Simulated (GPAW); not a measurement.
# PbSe (Clausthalite) (Fm-3m) in GPAW: notebook

Aim: see how the results for PbSe (Clausthalite) move with the level of theory and the settings. Levels: revPBE, LDA. Tasks: relaxation of cell and atoms, single point.

Everything below comes from runs of GPAW 26.7.0. Logs are shortened: lines on timing, memory, paths and dates and some standing lists are left out, and cuts for length are marked. The log counts tension as positive stress, the text compression.

## 1. Starting point

Symmetry: Fm-3m, No. 225, cubic system. The conventional cell has a = 6.121 Å, b = 6.121 Å, c = 6.121 Å, α = 90.00°, β = 90.00°, γ = 90.00°. Pb (site symmetry m-3m) is surrounded by 6 Se at 3.06 Å. Around Se (site symmetry m-3m) lie 6 Pb at 3.06 Å.

## 2. Relaxation of cell and atoms, revPBE, target pressure -1 GPa, at which the enthalpy is minimised

Input file run.py:

```python
from ase import Atoms
from ase.filters import FrechetCellFilter
from ase.io import write
from ase.optimize import FIRE
from ase.units import GPa
from gpaw import GPAW, PW

atoms = Atoms(['Pb', 'Se'],
              cell=[[0.0, 3.06065, 3.06065],
                    [3.06065, 0.0, 3.06065],
                    [3.06065, 3.06065, 0.0]],
              scaled_positions=[[0.0, 0.0, 0.0],
                                [0.5, 0.5, 0.5]],
              pbc=True)

calc = GPAW(mode=PW(600),
            xc='revPBE',
            kpts={'size': (8, 8, 8), 'gamma': True},
            occupations={'name': 'fermi-dirac', 'width': 0.05},
            nbands=19,
            convergence={'density': 1e-05, 'forces': 0.0001},
            maxiter=150,
            txt='gpaw.txt')
atoms.calc = calc
opt = FIRE(FrechetCellFilter(atoms, scalar_pressure=-1 * GPa), trajectory='relax.traj', logfile='-')
done = opt.run(fmax=0.05, steps=40)
calc.write('gs.gpw')
write('result.traj', atoms)
print('Converged:', done)
print('Cell:', atoms.cell.cellpar().round(4))
print('Volume:', round(atoms.get_volume(), 4))
print(atoms.get_scaled_positions().round(5))
```

Potentials or basis: the program's PAW data sets (release 1.2.1) made for this functional, pw.

Command:

```sh
OMP_NUM_THREADS=1 python run.py
```

gpaw.txt:

```text
__  _  _
 | _ |_)|_||  |
 |__||  | ||/\| - 26.7.0

Input parameters:
  mode=PW(ecut=600.0),
  convergence={'density': 1e-05, 'forces': 0.0001},
  kpts=MonkhorstPack(size=(8, 8, 8), gamma=True),
  maxiter=150,
  nbands=19,
  occupations=Occupations(name='fermi-dirac', width=0.05),
  xc=XC(name='revPBE')

Diagonalizing LCAO Hamiltonian
Converting LCAO to pw mode

                Se

       Pb

Atoms  # Å, Bohr magnetons
|   | symbol |        x |        y |        z |    initial magnetic moments |
|---|--------|----------|----------|----------|-----------------------------|
| 0 |     Pb | 0.000000 | 0.000000 | 0.000000 | ( 0.0000,  0.0000,  0.0000) |
| 1 |     Se | 3.060650 | 3.060650 | 3.060650 | ( 0.0000,  0.0000,  0.0000) |

Unit cell  # Å
| periodic |        x |        y |        z |  lengths |    angles |
|----------|----------|----------|----------|----------|-----------|
|      yes | 0.000000 | 3.060650 | 3.060650 | 4.328413 | 60.000000 |
|      yes | 3.060650 | 0.000000 | 3.060650 | 4.328413 | 60.000000 |
|      yes | 3.060650 | 3.060650 | 0.000000 | 4.328413 | 60.000000 |

Number of symmetries: 48
Symmetry operations  # r_c * U_cc + t_c -> r_c
|    | kind |            matrix            |
|----|------|------------------------------|
|  0 |  σ   |  1, 0, 0,  1, 0,-1,  1,-1, 0 |
|  1 |  C2  |  1, 0, 0,  1,-1, 0,  1, 0,-1 |
|  2 |  E   |  1, 0, 0,  0, 1, 0,  0, 0, 1 |
|  3 |  σ   |  1, 0, 0,  0, 0, 1,  0, 1, 0 |
|  4 |  C4  |  1, 0,-1,  1, 0, 0,  1,-1, 0 |
|  5 |  S6  |  1, 0,-1,  1,-1, 0,  1, 0, 0 |
|  6 |  σ   |  1, 0,-1,  0, 1,-1,  0, 0,-1 |
|  7 |  C3  |  1, 0,-1,  0, 0,-1,  0, 1,-1 |
|  8 |  S6  |  1,-1, 0,  1, 0, 0,  1, 0,-1 |
|  9 |  C4  |  1,-1, 0,  1, 0,-1,  1, 0, 0 |
| 10 |  C3  |  1,-1, 0,  0,-1, 1,  0,-1, 0 |
| 11 |  σ   |  1,-1, 0,  0,-1, 0,  0,-1, 1 |
| 12 |  σ   |  0, 1, 0,  1, 0, 0,  0, 0, 1 |
| 13 |  C4  |  0, 1, 0,  0, 1,-1, -1, 1, 0 |
| 14 |  C3  |  0, 1, 0,  0, 0, 1,  1, 0, 0 |
| 15 |  S6  |  0, 1, 0, -1, 1, 0,  0, 1,-1 |
| 16 |  C2  |  0, 1,-1,  1, 0,-1,  0, 0,-1 |
| 17 |  σ   |  0, 1,-1,  0, 1, 0, -1, 1, 0 |
| 18 |  S4  |  0, 1,-1,  0, 0,-1,  1, 0,-1 |
| 19 |  C4  |  0, 1,-1, -1, 1, 0,  0, 1, 0 |
| 20 |  C3  |  0, 0, 1,  1, 0, 0,  0, 1, 0 |
| 21 |  σ   |  0, 0, 1,  0, 1, 0,  1, 0, 0 |
[... 227 lines left out ...]
Forces  # eV/Ang
|       x |        y |        z |
|---------|----------|----------|
| 0.00000 | -0.00000 | -0.00000 |  # Pb   0
| 0.00000 | -0.00000 | -0.00000 |  # Se   1

Interpolating wave functions to new cell

                Se

       Pb

Atoms  # Å, Bohr magnetons
|   | symbol |        x |         y |         z |    initial magnetic moments |
|---|--------|----------|-----------|-----------|-----------------------------|
| 0 |     Pb | 0.000000 | -0.000000 | -0.000000 | ( 0.0000,  0.0000,  0.0000) |
| 1 |     Se | 3.073022 |  3.073022 |  3.073022 | ( 0.0000,  0.0000,  0.0000) |

Unit cell  # Å
| periodic |        x |        y |        z |  lengths |    angles |
|----------|----------|----------|----------|----------|-----------|
|      yes | 0.000000 | 3.073022 | 3.073022 | 4.345910 | 60.000000 |
|      yes | 3.073022 | 0.000000 | 3.073022 | 4.345910 | 60.000000 |
|      yes | 3.073022 | 3.073022 | 0.000000 | 4.345910 | 60.000000 |

Number of symmetries: 48
Symmetry operations  # r_c * U_cc + t_c -> r_c
|    | kind |            matrix            |
|----|------|------------------------------|
|  0 |  σ   |  1, 0, 0,  1, 0,-1,  1,-1, 0 |
|  1 |  C2  |  1, 0, 0,  1,-1, 0,  1, 0,-1 |
|  2 |  E   |  1, 0, 0,  0, 1, 0,  0, 0, 1 |
|  3 |  σ   |  1, 0, 0,  0, 0, 1,  0, 1, 0 |
|  4 |  C4  |  1, 0,-1,  1, 0, 0,  1,-1, 0 |
|  5 |  S6  |  1, 0,-1,  1,-1, 0,  1, 0, 0 |
|  6 |  σ   |  1, 0,-1,  0, 1,-1,  0, 0,-1 |
|  7 |  C3  |  1, 0,-1,  0, 0,-1,  0, 1,-1 |
|  8 |  S6  |  1,-1, 0,  1, 0, 0,  1, 0,-1 |
|  9 |  C4  |  1,-1, 0,  1, 0,-1,  1, 0, 0 |
| 10 |  C3  |  1,-1, 0,  0,-1, 1,  0,-1, 0 |
| 11 |  σ   |  1,-1, 0,  0,-1, 0,  0,-1, 1 |
| 12 |  σ   |  0, 1, 0,  1, 0, 0,  0, 0, 1 |
| 13 |  C4  |  0, 1, 0,  0, 1,-1, -1, 1, 0 |
| 14 |  C3  |  0, 1, 0,  0, 0, 1,  1, 0, 0 |
| 15 |  S6  |  0, 1, 0, -1, 1, 0,  0, 1,-1 |
| 16 |  C2  |  0, 1,-1,  1, 0,-1,  0, 0,-1 |
| 17 |  σ   |  0, 1,-1,  0, 1, 0, -1, 1, 0 |
| 18 |  S4  |  0, 1,-1,  0, 0,-1,  1, 0,-1 |
| 19 |  C4  |  0, 1,-1, -1, 1, 0,  0, 1, 0 |
| 20 |  C3  |  0, 0, 1,  1, 0, 0,  0, 1, 0 |
| 21 |  σ   |  0, 0, 1,  0, 1, 0,  1, 0, 0 |
[... 215 lines left out ...]
Gap: 0.342 eV
Transition (v -> c):
  (s=0, k=28, n=9, [0.50, 0.50, 0.50]) -> (s=0, k=28, n=10, [0.50, 0.50, 0.50])
No difference between direct/indirect transitions

Stress tensor  # eV/Ang^3
|         x |         y |         z |
|-----------|-----------|-----------|
| -0.017642 | -0.000000 | -0.000000 |
| -0.000000 | -0.017642 |  0.000000 |
| -0.000000 |  0.000000 | -0.017642 |

Forces  # eV/Ang
|        x |        y |       z |
|----------|----------|---------|
| -0.00000 | -0.00000 | 0.00000 |  # Pb   0
| -0.00000 |  0.00000 | 0.00000 |  # Se   1

Interpolating wave functions to new cell

                Se

       Pb

Atoms  # Å, Bohr magnetons
|   | symbol |         x |         y |         z |    initial magnetic moments |
|---|--------|-----------|-----------|-----------|-----------------------------|
| 0 |     Pb | -0.000000 | -0.000000 | -0.000000 | ( 0.0000,  0.0000,  0.0000) |
| 1 |     Se |  3.096156 |  3.096156 |  3.096156 | ( 0.0000,  0.0000,  0.0000) |

Unit cell  # Å
| periodic |        x |         y |         z |  lengths |    angles |
|----------|----------|-----------|-----------|----------|-----------|
|      yes | 0.000000 |  3.096156 |  3.096156 | 4.378626 | 60.000000 |
|      yes | 3.096156 | -0.000000 |  3.096156 | 4.378626 | 60.000000 |
|      yes | 3.096156 |  3.096156 | -0.000000 | 4.378626 | 60.000000 |

Number of symmetries: 48
Symmetry operations  # r_c * U_cc + t_c -> r_c
|    | kind |            matrix            |
|----|------|------------------------------|
|  0 |  σ   |  1, 0, 0,  1, 0,-1,  1,-1, 0 |
|  1 |  C2  |  1, 0, 0,  1,-1, 0,  1, 0,-1 |
|  2 |  E   |  1, 0, 0,  0, 1, 0,  0, 0, 1 |
|  3 |  σ   |  1, 0, 0,  0, 0, 1,  0, 1, 0 |
|  4 |  C4  |  1, 0,-1,  1, 0, 0,  1,-1, 0 |
|  5 |  S6  |  1, 0,-1,  1,-1, 0,  1, 0, 0 |
|  6 |  σ   |  1, 0,-1,  0, 1,-1,  0, 0,-1 |
|  7 |  C3  |  1, 0,-1,  0, 0,-1,  0, 1,-1 |
|  8 |  S6  |  1,-1, 0,  1, 0, 0,  1, 0,-1 |
|  9 |  C4  |  1,-1, 0,  1, 0,-1,  1, 0, 0 |
| 10 |  C3  |  1,-1, 0,  0,-1, 1,  0,-1, 0 |
| 11 |  σ   |  1,-1, 0,  0,-1, 0,  0,-1, 1 |
| 12 |  σ   |  0, 1, 0,  1, 0, 0,  0, 0, 1 |
| 13 |  C4  |  0, 1, 0,  0, 1,-1, -1, 1, 0 |
| 14 |  C3  |  0, 1, 0,  0, 0, 1,  1, 0, 0 |
| 15 |  S6  |  0, 1, 0, -1, 1, 0,  0, 1,-1 |
| 16 |  C2  |  0, 1,-1,  1, 0,-1,  0, 0,-1 |
| 17 |  σ   |  0, 1,-1,  0, 1, 0, -1, 1, 0 |
| 18 |  S4  |  0, 1,-1,  0, 0,-1,  1, 0,-1 |
| 19 |  C4  |  0, 1,-1, -1, 1, 0,  0, 1, 0 |
| 20 |  C3  |  0, 0, 1,  1, 0, 0,  0, 1, 0 |
| 21 |  σ   |  0, 0, 1,  0, 1, 0,  1, 0, 0 |
[... 235 lines left out ...]
                 Se

       Pb

Atoms  # Å, Bohr magnetons
|   | symbol |         x |         y |         z |    initial magnetic moments |
|---|--------|-----------|-----------|-----------|-----------------------------|
| 0 |     Pb | -0.000000 | -0.000000 | -0.000000 | ( 0.0000,  0.0000,  0.0000) |
| 1 |     Se |  3.127114 |  3.127114 |  3.127114 | ( 0.0000,  0.0000,  0.0000) |

Unit cell  # Å
| periodic |        x |        y |         z |  lengths |    angles |
|----------|----------|----------|-----------|----------|-----------|
|      yes | 0.000000 | 3.127114 |  3.127114 | 4.422407 | 60.000000 |
|      yes | 3.127114 | 0.000000 |  3.127114 | 4.422407 | 60.000000 |
|      yes | 3.127114 | 3.127114 | -0.000000 | 4.422407 | 60.000000 |

Number of symmetries: 48
Symmetry operations  # r_c * U_cc + t_c -> r_c
|    | kind |            matrix            |
|----|------|------------------------------|
|  0 |  σ   |  1, 0, 0,  1, 0,-1,  1,-1, 0 |
|  1 |  C2  |  1, 0, 0,  1,-1, 0,  1, 0,-1 |
|  2 |  E   |  1, 0, 0,  0, 1, 0,  0, 0, 1 |
|  3 |  σ   |  1, 0, 0,  0, 0, 1,  0, 1, 0 |
|  4 |  C4  |  1, 0,-1,  1, 0, 0,  1,-1, 0 |
|  5 |  S6  |  1, 0,-1,  1,-1, 0,  1, 0, 0 |
|  6 |  σ   |  1, 0,-1,  0, 1,-1,  0, 0,-1 |
|  7 |  C3  |  1, 0,-1,  0, 0,-1,  0, 1,-1 |
|  8 |  S6  |  1,-1, 0,  1, 0, 0,  1, 0,-1 |
|  9 |  C4  |  1,-1, 0,  1, 0,-1,  1, 0, 0 |
| 10 |  C3  |  1,-1, 0,  0,-1, 1,  0,-1, 0 |
| 11 |  σ   |  1,-1, 0,  0,-1, 0,  0,-1, 1 |
| 12 |  σ   |  0, 1, 0,  1, 0, 0,  0, 0, 1 |
| 13 |  C4  |  0, 1, 0,  0, 1,-1, -1, 1, 0 |
| 14 |  C3  |  0, 1, 0,  0, 0, 1,  1, 0, 0 |
| 15 |  S6  |  0, 1, 0, -1, 1, 0,  0, 1,-1 |
| 16 |  C2  |  0, 1,-1,  1, 0,-1,  0, 0,-1 |
| 17 |  σ   |  0, 1,-1,  0, 1, 0, -1, 1, 0 |
| 18 |  S4  |  0, 1,-1,  0, 0,-1,  1, 0,-1 |
| 19 |  C4  |  0, 1,-1, -1, 1, 0,  0, 1, 0 |
| 20 |  C3  |  0, 0, 1,  1, 0, 0,  0, 1, 0 |
| 21 |  σ   |  0, 0, 1,  0, 1, 0,  1, 0, 0 |
[... 215 lines left out ...]
Gap: 0.505 eV
Transition (v -> c):
  (s=0, k=28, n=9, [0.50, 0.50, 0.50]) -> (s=0, k=28, n=10, [0.50, 0.50, 0.50])
No difference between direct/indirect transitions

Stress tensor  # eV/Ang^3
|         x |         y |         z |
|-----------|-----------|-----------|
| -0.001506 |  0.000000 |  0.000000 |
|  0.000000 | -0.001506 |  0.000000 |
|  0.000000 |  0.000000 | -0.001506 |

Forces  # eV/Ang
|        x |        y |        z |
|----------|----------|----------|
| -0.00000 | -0.00000 | -0.00000 |  # Pb   0
|  0.00000 | -0.00000 | -0.00000 |  # Se   1

Interpolating wave functions to new cell

                 Se

       Pb

Atoms  # Å, Bohr magnetons
|   | symbol |         x |         y |         z |    initial magnetic moments |
|---|--------|-----------|-----------|-----------|-----------------------------|
| 0 |     Pb | -0.000000 | -0.000000 | -0.000000 | ( 0.0000,  0.0000,  0.0000) |
| 1 |     Se |  3.162125 |  3.162125 |  3.162125 | ( 0.0000,  0.0000,  0.0000) |

Unit cell  # Å
| periodic |         x |        y |         z |  lengths |    angles |
|----------|-----------|----------|-----------|----------|-----------|
|      yes | -0.000000 | 3.162125 |  3.162125 | 4.471920 | 60.000000 |
|      yes |  3.162125 | 0.000000 |  3.162125 | 4.471920 | 60.000000 |
|      yes |  3.162125 | 3.162125 | -0.000000 | 4.471920 | 60.000000 |

Number of symmetries: 48
Symmetry operations  # r_c * U_cc + t_c -> r_c
|    | kind |            matrix            |
|----|------|------------------------------|
|  0 |  σ   |  1, 0, 0,  1, 0,-1,  1,-1, 0 |
|  1 |  C2  |  1, 0, 0,  1,-1, 0,  1, 0,-1 |
|  2 |  E   |  1, 0, 0,  0, 1, 0,  0, 0, 1 |
|  3 |  σ   |  1, 0, 0,  0, 0, 1,  0, 1, 0 |
|  4 |  C4  |  1, 0,-1,  1, 0, 0,  1,-1, 0 |
|  5 |  S6  |  1, 0,-1,  1,-1, 0,  1, 0, 0 |
|  6 |  σ   |  1, 0,-1,  0, 1,-1,  0, 0,-1 |
|  7 |  C3  |  1, 0,-1,  0, 0,-1,  0, 1,-1 |
|  8 |  S6  |  1,-1, 0,  1, 0, 0,  1, 0,-1 |
|  9 |  C4  |  1,-1, 0,  1, 0,-1,  1, 0, 0 |
| 10 |  C3  |  1,-1, 0,  0,-1, 1,  0,-1, 0 |
| 11 |  σ   |  1,-1, 0,  0,-1, 0,  0,-1, 1 |
| 12 |  σ   |  0, 1, 0,  1, 0, 0,  0, 0, 1 |
| 13 |  C4  |  0, 1, 0,  0, 1,-1, -1, 1, 0 |
| 14 |  C3  |  0, 1, 0,  0, 0, 1,  1, 0, 0 |
| 15 |  S6  |  0, 1, 0, -1, 1, 0,  0, 1,-1 |
| 16 |  C2  |  0, 1,-1,  1, 0,-1,  0, 0,-1 |
| 17 |  σ   |  0, 1,-1,  0, 1, 0, -1, 1, 0 |
| 18 |  S4  |  0, 1,-1,  0, 0,-1,  1, 0,-1 |
| 19 |  C4  |  0, 1,-1, -1, 1, 0,  0, 1, 0 |
| 20 |  C3  |  0, 0, 1,  1, 0, 0,  0, 1, 0 |
| 21 |  σ   |  0, 0, 1,  0, 1, 0,  1, 0, 0 |
[... 198 lines left out ...]
|          3 |       -11.798 |     2.000 |
|          4 |       -11.798 |     2.000 |
|          5 |        -7.836 |     2.000 |
|          6 |        -1.398 |     2.000 |
|          7 |         3.479 |     2.000 |
[... 9 lines left out ...]
|         17 |        13.550 |     0.000 |
|         18 |        13.922 |     0.000 |

Gap: 0.595 eV
Transition (v -> c):
  (s=0, k=28, n=9, [0.50, 0.50, 0.50]) -> (s=0, k=28, n=10, [0.50, 0.50, 0.50])
No difference between direct/indirect transitions

Stress tensor  # eV/Ang^3
|         x |        y |         z |
|-----------|----------|-----------|
|  0.007021 | 0.000000 | -0.000000 |
|  0.000000 | 0.007021 |  0.000000 |
| -0.000000 | 0.000000 |  0.007021 |

Forces  # eV/Ang
|       x |        y |        z |
|---------|----------|----------|
| 0.00000 | -0.00000 |  0.00000 |  # Pb   0
| 0.00000 |  0.00000 | -0.00000 |  # Se   1

# Writing to gs.gpw (mode='')
```

Run time: 99 s. Hardware: 1 thread of Arm Neoverse V1, shared host; peak memory 0.24 GiB.

Results:

| Quantity | Value |
| --- | --- |
| Free energy | -7.8176 eV |
| Relaxed volume | 31.62 Å³/atom |
| Relaxed cell | a = 4.472 Å, b = 4.472 Å, c = 4.472 Å, α = 60.00°, β = 60.00°, γ = 60.00° |
| Space group after relaxing (to 0.05 Å) | Fm-3m (No. 225) |
| Energy change on relaxing (the enthalpy is what falls) | -18.4 meV/atom |
| Ionic steps | 5 |
| Pressure after relaxing | -1.1 GPa |
| Band gap on the k mesh | 0.60 eV, direct |

Step by step:
```csv
step,energy change (eV),largest force (eV/Å),pressure (GPa),volume (Å³)
1,0.0000,0.0000,3.51,57.34
2,-0.0139,0.0000,2.83,58.04
3,-0.0323,0.0000,1.64,59.36
4,-0.0428,0.0000,0.24,61.16
5,-0.0367,0.0000,-1.12,63.24
```

Final structure:
```xyz
2
Lattice="0.0000 3.1621 3.1621 3.1621 0.0000 3.1621 3.1621 3.1621 0.0000" Properties=species:S:1:pos:R:3 pbc="T T T"
Pb    0.0000    0.0000    0.0000
Se    3.1621    3.1621    3.1621
```

Caveat: the real-space grid changes only in steps as the cell moves; spin-orbit coupling is left out, which as a rule narrows the gap of such compounds by several tenths of an eV.

## 3. Single point, LDA

Input file run.py:

```python
from ase.dft.bandgap import bandgap
from ase.io import read, write
from ase.units import GPa
from gpaw import GPAW, PW

atoms = read('POSCAR')

calc = GPAW(mode=PW(400),
            xc='LDA',
            kpts={'size': (6, 6, 6), 'gamma': True},
            occupations={'name': 'fermi-dirac', 'width': 0.05},
            nbands=19,
            maxiter=120,
            txt='gpaw.txt')
atoms.calc = calc
energy = atoms.get_potential_energy()
forces = atoms.get_forces()
stress = atoms.get_stress()
calc.write('gs.gpw')
write('result.traj', atoms)
print(f'Energy: {energy:.6f} eV')
print('Forces (eV/A):')
print(forces.round(4))
print('Stress (GPa):', (stress / GPa).round(3))
print('Fermi level:', round(calc.get_fermi_level(), 4), 'eV')
print(f'Gap: {bandgap(calc)[0]:.4f} eV, direct: {bandgap(calc, direct=True)[0]:.4f} eV')
```

Input file POSCAR:

```
PbSe
1.0
    0.0000000000      3.0606500000      3.0606500000
    3.0606500000      0.0000000000      3.0606500000
    3.0606500000      3.0606500000      0.0000000000
Pb Se
1 1
Direct
    0.0000000000      0.0000000000      0.0000000000
    0.5000000000      0.5000000000      0.5000000000
```

Potentials or basis: the program's PAW data sets (release 1.2.1) made for this functional, pw.

Command:

```sh
OMP_NUM_THREADS=1 python run.py
```

Run time: 8.8 s. Hardware: 1 thread of Arm Neoverse N1, shared host; peak memory 0.14 GiB.

These settings aren't checked as converged: the numbers below hold their error.

Results:

* Free energy: -9.6064 eV
* Pressure: -4.0 GPa
* Band gap on the k mesh: 0.15 eV, direct

Caveat: the cutoff is short for stress and forces, so pressures can be off by a GPa or more; spin-orbit coupling is left out, which as a rule narrows the gap of such compounds by several tenths of an eV.
